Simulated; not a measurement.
Does relaxation matter for the field gradients of Cu2O with fluorine replacing O?

Start: a supercell of Cu2O (cuprite type, Pn-3m) built from a COD entry (the entry's cell lengths or inner coordinates differ somewhat from later room-temperature determinations), with all atoms left at the host's positions.

Space group I-43m (No. 217); a = 8.5200 Å.

| site | Wyckoff | site symmetry | x | y | z |
| --- | --- | --- | --- | --- | --- |
| Cu1 | 8c | .3m | 0.1250 | 0.1250 | 0.1250 |
| Cu2 | 24g | ..m | 0.1250 | 0.1250 | 0.6250 |
| F | 2a | -43m | 0.0000 | 0.0000 | 0.0000 |
| O18 | 6b | -42.m | 0.0000 | 0.0000 | 0.5000 |
| O21 | 8c | .3m | 0.2500 | 0.2500 | 0.2500 |

One atom of each set is listed; the run and its k-mesh use a cell of 24 atoms with edges of 7.38, 7.38, 7.38 Å.

The numbers come from a DFT calculation (PBE, plane waves and PAW, scalar-relativistic, collinear spin, 420 eV cutoff, Γ-centred 3×3×3 k-points, Fermi–Dirac smearing 0.01 eV). Start moments as typed (μB): 1 on each F, none on the rest.

The largest force at the start is 1.6 eV/Å. Relaxing the ions at fixed cell moves them by 0.162 Å at most (atom 9, Cu) and 0.138 Å rms.

```csv
site,moved (Å),first shell before,first shell after,V_zz before (10²¹ V/m²),η before
Cu1,0.131,"1 F at 1.84 Å, 1 O at 1.84 Å, angle 180°","1 O at 1.85 Å, 1 F at 1.98 Å, angle 180°",-4.39,0.00
Cu2,0.162,"2 O at 1.84 Å, angle 180°","2 O at 1.82–1.83 Å, angle 174°",-5.82,0.06
F,0.000,4 Cu at 1.84 Å,4 Cu at 1.98 Å,0.00,–
O18,0.000,4 Cu at 1.84 Å,4 Cu at 1.83 Å,0.35,0.00
O21,0.140,4 Cu at 1.84 Å,4 Cu at 1.82–1.85 Å,0.58,0.00
```

(1) How do the gradients change?

Answers

(1) 

| site | V_zz after | η after | change of V_zz |
| --- | --- | --- | --- |
| Cu1 | -3.71 | 0.00 | +0.68 |
| Cu2 | -5.92 | 0.03 | -0.10 |
| F | 0.00 | – | 0.00 |
| O18 | 3.27 | 0.00 | +2.92 |
| O21 | 0.97 | 0.00 | +0.39 |

The largest change of V_zz is on O18, from 0.35 to 3.27. In per cent, |V_zz| changes by -16 to +2 on Cu (all sites that start above 2).

The defect repeats with the cell of 24 atoms, so it feels its images: sites between two images don't show the values beside a lone defect, and zeros or small values of η there can come from the images' arrangement. Cu carries a gradient in the pure host already, so the values there aren't the defect's effect alone. The defect cell has no gap above 0.1 eV on its mesh, so the values can hang on the smearing and the k-mesh. Semilocal functionals underestimate gradients at Cu(I) with two or three neighbours, in Cu₂O by a fifth to nearly a half. The start moments die out, and the run ends without spin.
Before: The cell keeps the host's lattice, where the PBE pressure is 6 GPa. The neighbours have not yet relaxed around the defect (largest force 1.6 eV/Å), so a real crystal will differ.
After: The relaxation keeps the site symmetry -43m of the start, so the impurity can't leave its site; a distortion that would localise the partly filled state isn't explored. The cell keeps the host's lattice, where the PBE pressure is 7 GPa.

Of two timed runs behind this (inputs of 24 atoms), the shorter needed 39 s of wall time and the longer 2.2 min, on 4 threads of Arm Neoverse V2. Launch command: `dft run input.yaml --threads 4 --pin off --max-ram 8192MiB --backend cpu --events-out ev --progress --plain --runs-dir out`. The machines were shared, so the times are rough. The program was a development build.
